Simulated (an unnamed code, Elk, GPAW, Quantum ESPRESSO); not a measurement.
**Fitting the PBEsol energy curve of PtCu3**

```cif
data_structure
_symmetry_space_group_name_H-M 'Pm-3m'
_symmetry_Int_Tables_number 221
_cell_length_a 3.7100
_cell_length_b 3.7100
_cell_length_c 3.7100
_cell_angle_alpha 90.000
_cell_angle_beta 90.000
_cell_angle_gamma 90.000
_cell_volume 51.06
loop_
_atom_site_label
_atom_site_type_symbol
_atom_site_symmetry_multiplicity
_atom_site_Wyckoff_symbol
_atom_site_fract_x
_atom_site_fract_y
_atom_site_fract_z
_atom_site_occupancy
Pt1 Pt 1 a 0.00000 0.00000 0.00000 1
Cu1 Cu 3 c 0.50000 0.50000 0.00000 1
```

The cell was scaled at fixed shape and fractions and run with Quantum ESPRESSO, GBRV 1.5 PBEsol, cutoff 762 eV; PBEsol, k mesh 7 × 7 × 7 on the cell of 4 atoms, fermi-dirac occupations of 0.05 eV, no spin polarisation, no spin-orbit coupling. Energies are those that the program minimises, any entropy of the smearing included. For a metal such a mesh isn't converged to the digits shown.

| V (Å³/atom) | energy over the lowest row (meV/atom) |
| --- | --- |
| 12.0002 | 6.41 |
| 12.2556 | 0.00 |
| 12.5109 | 0.46 |
| 12.7662 | ? |
| 13.0215 | 18.82 |
| 13.2769 | 35.37 |
| 13.5322 | 56.07 |

**Question.** Fit the third-order Birch-Murnaghan form, give V0, B0 and B′, and predict the energy left open.

**Answer.** With y = (V0/V)^(2/3), E = E0 + (9 V0 B0/16) [(y - 1)³ B′ + (y - 1)² (6 - 4y)]. Least squares through the rows shown give V0 = 12.3638 Å³/atom, E0 = -0.59 meV, B0 = 197.5 GPa (1 eV/Å³ = 160.218 GPa) and B′ = 5.09, with a largest miss of 0.01 meV. At V = 12.7662 the form with these constants gives 6.97 meV; the run gave 6.97 meV an atom. Other set-ups at this level, from all their volumes (Å³/atom, GPa): Elk, all-electron APW+lo, large basis: V0 12.337, B0 197.4; GPAW, PAW data sets generated for this functional: V0 12.453, B0 193.2; the unnamed code, all-electron LAPW, scalar-relativistic: V0 12.343, B0 197.8.

Wall times with 4 atoms in the input: PBEsol equation of state in the unnamed code, 1.7 min on 2 threads. The times give a sense of scale. The hosts were shared, so the times are rough. The unnamed code was a development build. Quantum ESPRESSO was version 7.5.
